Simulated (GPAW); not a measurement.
# LiH (Fm-3m) in GPAW: notebook, part 2 of 2

GPAW 26.7.0. The steps go on from the part before.

## (3) Relaxation of cell and atoms, PBEsol, target pressure 2 GPa, at which the enthalpy is minimised

Contents of run.py:

```python
from ase import Atoms
from ase.filters import FrechetCellFilter
from ase.io import write
from ase.optimize import BFGS
from ase.units import GPa
from gpaw import GPAW, PW, setup_paths

setup_paths.insert(0, '.')

atoms = Atoms(['Li', 'H'],
              cell=[[0.0, 2.03675, 2.03675],
                    [2.03675, 0.0, 2.03675],
                    [2.03675, 2.03675, 0.0]],
              scaled_positions=[[0.0, 0.0, 0.0],
                                [0.5, 0.5, 0.5]],
              pbc=True)

calc = GPAW(mode=PW(800),
            xc='PBEsol',
            kpts={'size': (11, 11, 11), 'gamma': True},
            occupations={'name': 'fermi-dirac', 'width': 0.05},
            nbands=8,
            convergence={'density': 1e-05, 'forces': 0.0001},
            maxiter=150,
            txt='gpaw.txt')
atoms.calc = calc
opt = BFGS(FrechetCellFilter(atoms, scalar_pressure=2 * GPa), trajectory='relax.traj', logfile='-')
done = opt.run(fmax=0.02, steps=60)
calc.write('gs.gpw')
write('result.traj', atoms)
print('Converged:', done)
print('Cell:', atoms.cell.cellpar().round(4))
print('Volume:', round(atoms.get_volume(), 4))
print(atoms.get_scaled_positions().round(5))
```

Potentials or basis: PAW data sets generated in the run's folder for this functional, pw.

Run with:

```bash
$ gpaw-setup -f PBEsol H Li
$ OMP_NUM_THREADS=1 python run.py
```

gpaw.txt:

```text
__  _  _
 | _ |_)|_||  |
 |__||  | ||/\| - 26.7.0

Input parameters:
  mode=PW(ecut=800.0),
  convergence={'density': 1e-05, 'forces': 0.0001},
  kpts=MonkhorstPack(size=(11, 11, 11), gamma=True),
  maxiter=150,
  nbands=8,
  occupations=Occupations(name='fermi-dirac', width=0.05),
  xc=XC(name='PBEsol')

Diagonalizing LCAO Hamiltonian
Converting LCAO to pw mode

              H

       Li

Atoms  # Å, Bohr magnetons
|   | symbol |        x |        y |        z |    initial magnetic moments |
|---|--------|----------|----------|----------|-----------------------------|
| 0 |     Li | 0.000000 | 0.000000 | 0.000000 | ( 0.0000,  0.0000,  0.0000) |
| 1 |      H | 2.036750 | 2.036750 | 2.036750 | ( 0.0000,  0.0000,  0.0000) |

Unit cell  # Å
| periodic |        x |        y |        z |  lengths |    angles |
|----------|----------|----------|----------|----------|-----------|
|      yes | 0.000000 | 2.036750 | 2.036750 | 2.880399 | 60.000000 |
|      yes | 2.036750 | 0.000000 | 2.036750 | 2.880399 | 60.000000 |
|      yes | 2.036750 | 2.036750 | 0.000000 | 2.880399 | 60.000000 |

Number of symmetries: 48
Symmetry operations  # r_c * U_cc + t_c -> r_c
|    | kind |            matrix            |
|----|------|------------------------------|
|  0 |  σ   |  1, 0, 0,  1, 0,-1,  1,-1, 0 |
|  1 |  C2  |  1, 0, 0,  1,-1, 0,  1, 0,-1 |
|  2 |  E   |  1, 0, 0,  0, 1, 0,  0, 0, 1 |
|  3 |  σ   |  1, 0, 0,  0, 0, 1,  0, 1, 0 |
|  4 |  C4  |  1, 0,-1,  1, 0, 0,  1,-1, 0 |
|  5 |  S6  |  1, 0,-1,  1,-1, 0,  1, 0, 0 |
|  6 |  σ   |  1, 0,-1,  0, 1,-1,  0, 0,-1 |
[... 512 lines left out ...]
|      yes | 1.955133 | 1.955133 | 0.000000 | 2.764976 | 60.000000 |

Number of symmetries: 48
Symmetry operations  # r_c * U_cc + t_c -> r_c
|    | kind |            matrix            |
|----|------|------------------------------|
|  0 |  σ   |  1, 0, 0,  1, 0,-1,  1,-1, 0 |
|  1 |  C2  |  1, 0, 0,  1,-1, 0,  1, 0,-1 |
|  2 |  E   |  1, 0, 0,  0, 1, 0,  0, 0, 1 |
|  3 |  σ   |  1, 0, 0,  0, 0, 1,  0, 1, 0 |
|  4 |  C4  |  1, 0,-1,  1, 0, 0,  1,-1, 0 |
|  5 |  S6  |  1, 0,-1,  1,-1, 0,  1, 0, 0 |
|  6 |  σ   |  1, 0,-1,  0, 1,-1,  0, 0,-1 |
|  7 |  C3  |  1, 0,-1,  0, 0,-1,  0, 1,-1 |
|  8 |  S6  |  1,-1, 0,  1, 0, 0,  1, 0,-1 |
[... 170 lines left out ...]
SCF iterations
|iter     | |      energy | eigst |  dens |force |
|---------|-|-------------|-------|-------|------|
|iter:   1| |   -6.220316 | -1.13 |       |      |
|iter:   2| |   -6.220125 | -5.81 | -1.49 |      |
|iter:   3| |   -6.219198 | -3.55 | -1.51 |      |
|iter:   4| |   -6.219305c| -4.63 | -2.22 |      |
|iter:   5| |   -6.219322c| -6.05 | -3.05 |      |
|iter:   6| |   -6.219323c| -7.94c| -3.97 |      |
|iter:   7| |   -6.219323c| -8.51c| -4.87 |      |
|iter:   8| |   -6.219323c| -9.09c| -5.34c|      |
|iter:   9| |   -6.219323c|-10.38c| -7.13c|-25.69c|

Converged in 9 steps
Energy contributions relative to reference atoms: (reference = -213.280286)

Energy contributions:
  Kinetic:           6.943908
  Coulomb:          -6.801656
  Zero:              0.001114
  External:          0.000000
  Xc:               -6.362688
  Entropy:          -0.000000
  Spinorbit:         0.000000
  ----------------------------
  Free energy:      -6.219323
  Extrapolated:     -6.219323
[... 16 lines left out ...]
Gap: 2.894 eV
Transition (v -> c):
  (s=0, k=49, n=0, [0.45, 0.45, -0.09]) -> (s=0, k=49, n=1, [0.45, 0.45, -0.09])
No difference between direct/indirect transitions

Stress tensor  # eV/Ang^3
|         x |         y |         z |
|-----------|-----------|-----------|
| -0.014729 | -0.000000 |  0.000000 |
| -0.000000 | -0.014729 |  0.000000 |
|  0.000000 |  0.000000 | -0.014729 |

Forces  # eV/Ang
|       x |        y |        z |
|---------|----------|----------|
| 0.00000 | -0.00000 |  0.00000 |  # Li   0
| 0.00000 | -0.00000 | -0.00000 |  # H    1

# Writing to gs.gpw (mode='')
```

stdout:

```text
Step          Energy          fmax
BFGS:    0       -6.007346        0.219344
BFGS:    1       -6.009361        0.210941
BFGS:    2       -6.032737        0.016786
Converged: True
Cell: [ 2.765  2.765  2.765 60.    60.    60.   ]
Volume: 14.9472
[[0.  0.  0. ]
 [0.5 0.5 0.5]]
```

Hardware: 1 thread of Arm Neoverse V2, shared host.

What came out:

```
Free energy                                            : -6.2193 eV
Relaxed volume                                         : 7.47 Å³/atom
Relaxed cell                                           : a = 2.765 Å, b = 2.765 Å, c = 2.765 Å, α = 60.00°, β = 60.00°, γ = 60.00°
Space group after relaxing (to 0.05 Å)                 : Fm-3m (No. 225)
Energy change on relaxing (the enthalpy is what falls) : -0.5 meV/atom
Ionic steps                                            : 3
Pressure after relaxing                                : 2.4 GPa
Band gap on the k mesh                                 : 2.89 eV, direct
```

The path:
| step | energy change (eV) | largest force (eV/Å) | pressure (GPa) | volume (Å³) |
| --- | --- | --- | --- | --- |
| 1 | 0.0000 | 0.0000 | -2.16 | 16.90 |
| 2 | -0.0010 | 0.0000 | -2.02 | 16.82 |
| 3 | -0.0010 | 0.0000 | 2.36 | 14.95 |

Final structure:
```
Li H
1.0
     0.00000    1.95513    1.95513
     1.95513    0.00000    1.95513
     1.95513    1.95513    0.00000
Li H
1 1
Direct
  0.00000 0.00000 0.00000
  0.50000 0.50000 0.50000
```

Levels at points of the mesh, in eV from the valence-band top:
```tsv
k point	band 1	band 2	band 3	band 4
(0.00, 0.00, 0.00)	-5.79	17.13	18.61	18.61
```

Caveat: the data sets keep Ga 3d, Li 1s and Be 1s frozen, and some such compounds lay over 1.5 % in volume off other programs; the real-space grid changes only in steps as the cell moves; an odd mesh through Γ misses points on the zone boundary, where band edges often lie.

## (4) Relaxation of cell and atoms, PBEsol, target pressure 5 GPa, at which the enthalpy is minimised

Edit run.py of step 3 so:

```diff
@@ -26,3 +26,3 @@
 atoms.calc = calc
-opt = BFGS(FrechetCellFilter(atoms, scalar_pressure=2 * GPa), trajectory='relax.traj', logfile='-')
+opt = BFGS(FrechetCellFilter(atoms, scalar_pressure=5 * GPa), trajectory='relax.traj', logfile='-')
 done = opt.run(fmax=0.02, steps=60)
```

Potentials or basis: PAW data sets generated in the run's folder for this functional, pw.

Run with:

```bash
$ gpaw-setup -f PBEsol H Li
$ OMP_NUM_THREADS=1 python run.py
```

gpaw.txt:

```text
__  _  _
 | _ |_)|_||  |
 |__||  | ||/\| - 26.7.0

Input parameters:
  mode=PW(ecut=800.0),
  convergence={'density': 1e-05, 'forces': 0.0001},
  kpts=MonkhorstPack(size=(11, 11, 11), gamma=True),
  maxiter=150,
  nbands=8,
  occupations=Occupations(name='fermi-dirac', width=0.05),
  xc=XC(name='PBEsol')

Diagonalizing LCAO Hamiltonian
Converting LCAO to pw mode

              H

       Li

Atoms  # Å, Bohr magnetons
|   | symbol |        x |        y |        z |    initial magnetic moments |
|---|--------|----------|----------|----------|-----------------------------|
| 0 |     Li | 0.000000 | 0.000000 | 0.000000 | ( 0.0000,  0.0000,  0.0000) |
| 1 |      H | 2.036750 | 2.036750 | 2.036750 | ( 0.0000,  0.0000,  0.0000) |

Unit cell  # Å
| periodic |        x |        y |        z |  lengths |    angles |
|----------|----------|----------|----------|----------|-----------|
|      yes | 0.000000 | 2.036750 | 2.036750 | 2.880399 | 60.000000 |
|      yes | 2.036750 | 0.000000 | 2.036750 | 2.880399 | 60.000000 |
[... 973 lines left out ...]
SCF iterations
|iter     | |      energy | eigst |  dens |force |
|---------|-|-------------|-------|-------|------|
|iter:   1| |   -6.202159 | -2.56 |       |      |
|iter:   2| |   -6.202155 | -7.31 | -2.32 |      |
|iter:   3| |   -6.202140c| -5.26 | -2.35 |      |
|iter:   4| |   -6.202143c| -6.21 | -3.04 |      |
|iter:   5| |   -6.202144c| -7.51c| -3.89 |      |
|iter:   6| |   -6.202144c| -7.98c| -4.75 |      |
|iter:   7| |   -6.202144c| -9.10c| -5.80c|      |
|iter:   8| |   -6.202144c|-10.30c| -6.16c|-25.82c|

Converged in 8 steps
Energy contributions relative to reference atoms: (reference = -213.280286)

Energy contributions:
  Kinetic:           7.669077
  Coulomb:          -7.276045
  Zero:              0.001169
  External:          0.000000
  Xc:               -6.596345
  Entropy:          -0.000000
  Spinorbit:         0.000000
  ----------------------------
  Free energy:      -6.202144
  Extrapolated:     -6.202144
[... 16 lines left out ...]
Gap: 2.852 eV
Transition (v -> c):
  (s=0, k=49, n=0, [0.45, 0.45, -0.09]) -> (s=0, k=49, n=1, [0.45, 0.45, -0.09])
No difference between direct/indirect transitions

Stress tensor  # eV/Ang^3
|         x |         y |         z |
|-----------|-----------|-----------|
| -0.030677 |  0.000000 |  0.000000 |
|  0.000000 | -0.030677 |  0.000000 |
|  0.000000 |  0.000000 | -0.030677 |

Forces  # eV/Ang
|        x |        y |        z |
|----------|----------|----------|
| -0.00000 | -0.00000 | -0.00000 |  # Li   0
|  0.00000 |  0.00000 |  0.00000 |  # H    1

# Writing to gs.gpw (mode='')
```

stdout:

```text
Step          Energy          fmax
BFGS:    0       -5.690933        0.377550
BFGS:    1       -5.696903        0.361780
BFGS:    2       -5.758788        0.040290
BFGS:    3       -5.759492        0.003766
Converged: True
Cell: [ 2.7171  2.7171  2.7171 60.     60.     60.    ]
Volume: 14.1841
[[0.  0.  0. ]
 [0.5 0.5 0.5]]
```

What came out:

- Free energy: -6.2021 eV
- Relaxed volume: 7.09 Å³/atom
- Relaxed cell: a = 2.717 Å, b = 2.717 Å, c = 2.717 Å, α = 60.00°, β = 60.00°, γ = 60.00°
- Space group after relaxing (to 0.05 Å): Fm-3m (No. 225)
- Energy change on relaxing (the enthalpy is what falls): +8.1 meV/atom
- Ionic steps: 4
- Pressure after relaxing: 4.9 GPa
- Band gap on the k mesh: 2.85 eV, direct

The path:
```
step  energy change (eV)  largest force (eV/Å)  pressure (GPa)  volume (Å³)
   1              0.0000                0.0000           -2.16        16.90
   2             -0.0017                0.0000           -1.92        16.76
   3              0.0250                0.0000            5.93        13.92
   4              0.0161                0.0000            4.91        14.18
```

Final structure:
```xyz
2
Lattice="0.0000 1.9213 1.9213 1.9213 0.0000 1.9213 1.9213 1.9213 0.0000" Properties=species:S:1:pos:R:3 pbc="T T T"
Li    0.0000    0.0000    0.0000
H     1.9213    1.9213    1.9213
```

Caveat: the data sets keep Ga 3d, Li 1s and Be 1s frozen, and some such compounds lay over 1.5 % in volume off other programs; the real-space grid changes only in steps as the cell moves; the volume moved by over 15 % at a fixed basis, so the end points are rough; an odd mesh through Γ misses points on the zone boundary, where band edges often lie.

## (5) Relaxation of cell and atoms, PBEsol, target pressure 10 GPa, at which the enthalpy is minimised

Edit run.py of step 4 so:

```diff
@@ -26,3 +26,3 @@
 atoms.calc = calc
-opt = BFGS(FrechetCellFilter(atoms, scalar_pressure=5 * GPa), trajectory='relax.traj', logfile='-')
+opt = BFGS(FrechetCellFilter(atoms, scalar_pressure=10 * GPa), trajectory='relax.traj', logfile='-')
 done = opt.run(fmax=0.02, steps=60)
```

Run with:

```bash
$ gpaw-setup -f PBEsol H Li
$ OMP_NUM_THREADS=1 python run.py
```

It converged, with:

```yaml
Free_energy: -6.1525 eV
Relaxed_volume: 6.54 Å³/atom
Relaxed_cell: a = 2.645 Å, b = 2.645 Å, c = 2.645 Å, α = 60.00°, β = 60.00°, γ = 60.00°
Space_group_after_relaxing_to_0.05_Å: Fm-3m (No. 225)
Energy_change_on_relaxing_the_enthalpy_is_what_falls: +32.9 meV/atom
Ionic_steps: 4
Pressure_after_relaxing: 9.8 GPa
Band_gap_on_the_k_mesh: 2.78 eV, direct
```

Step by step:
| step | energy change (eV) | largest force (eV/Å) | pressure (GPa) | volume (Å³) |
| --- | --- | --- | --- | --- |
| 1 | 0.0000 | 0.0000 | -2.16 | 16.90 |
| 2 | -0.0028 | 0.0000 | -1.74 | 16.67 |
| 3 | 0.0951 | 0.0000 | 12.13 | 12.65 |
| 4 | 0.0658 | 0.0000 | 9.76 | 13.08 |

Final structure:
```
CELL_PARAMETERS angstrom
0.00000 1.87022 1.87022
1.87022 0.00000 1.87022
1.87022 1.87022 0.00000
ATOMIC_POSITIONS crystal
Li 0.00000 0.00000 0.00000
H 0.50000 0.50000 0.50000
```

Levels at points of the mesh, in eV from the valence-band top:
| k point | band 1 | band 2 | band 3 | band 4 |
| --- | --- | --- | --- | --- |
| (0.00, 0.00, 0.00) | -6.30 | 19.06 | 20.08 | 20.08 |

Caveat: the data sets keep Ga 3d, Li 1s and Be 1s frozen, and some such compounds lay over 1.5 % in volume off other programs; the real-space grid changes only in steps as the cell moves; the volume moved by over 15 % at a fixed basis, so the end points are rough; an odd mesh through Γ misses points on the zone boundary, where band edges often lie. A hybrid or GW would open this gap; PBEsol tends to underestimate it.

## (6) Overview

| cell | target pressure | gap on the mesh (eV) | pressure (GPa) |
| --- | --- | --- | --- |
| relaxed | - | 2.93 | 0.1 |
| relaxed to 2 GPa | 2 GPa | 2.89 | 2.4 |
| relaxed to 5 GPa | 5 GPa | 2.85 | 4.9 |
| relaxed to 10 GPa | 10 GPa | 2.78 | 9.8 |

Alike in all rows: task relaxation of cell and atoms; level PBEsol; potentials or basis PAW data sets generated in the run's folder for this functional, pw; no spin polarisation; k mesh 11 × 11 × 11; cutoff (eV) 800; smearing fermi-dirac 0.05 eV.

Caveats: the data sets keep Ga 3d, Li 1s and Be 1s frozen, and some such compounds lay over 1.5 % in volume off other programs; the real-space grid changes only in steps as the cell moves; an odd mesh through Γ misses points on the zone boundary, where band edges often lie; the volume moved by over 15 % at a fixed basis, so the end points are rough (some runs).

Absolute energies hang on the potentials; compare differences alone.
